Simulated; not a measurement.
NiBi:

```
Bi Ni
1.0
     4.11794    0.00000    0.00000
    -2.05897    3.56624    0.00000
     0.00000    0.00000    5.24381
Bi Ni
2 2
Direct
  0.66667 0.33333 0.75000
  0.33333 0.66667 0.25000
  0.00000 0.00000 0.00000
  0.00000 0.00000 0.50000
```

The cell comes from a database or a generator and needn't be the stable form of this composition.

Base run:

| Quantity | Value |
| --- | --- |
| Program | unnamed code |
| Functional | LDA |
| Potentials or basis | built-in PAW |
| Cutoff | 420 eV (not typed: the program's choice for these potentials) |
| k mesh | 8 × 8 × 5 |
| Occupations | gaussian, width 0.05 eV |
| Spin | collinear spin, ferromagnetic start |
| Starting moments | [0.0, 0.0, 1.0, 1.0] μB |

Its results: band gap on the k mesh none (metal or under the smearing width); pressure -5.3 GPa; net moment 0.00 μB per cell.

The run is repeated on the same cell with these changes: functional from LDA to PBE; occupations from gaussian, width 0.05 eV to gaussian, width 0.1 eV. What comes out?

Band gap on the k mesh none (metal or under the smearing width); pressure 3.1 GPa; net moment 0.00 μB per cell.

Caveats: spin-orbit coupling is left out, which moves the levels of the heavy elements; the starting moments weren't kept; the PAW data sets come from PBE, with cores solved anew for the run's functional, which leaves a small shift of forces and pressure (some runs).

Wall times with 4 atoms in the input: LDA single point, 8.3 s; PBE single point, 11 s. They ran on 2 threads of Arm Neoverse V1. Launch command: `dft run input.yaml --threads 2 --pin off --max-ram 5632MiB --backend cpu --events-out ev --progress --plain --runs-dir out`. This isn't a like-for-like benchmark. The hosts were shared, so the times are rough. The program was a development build.
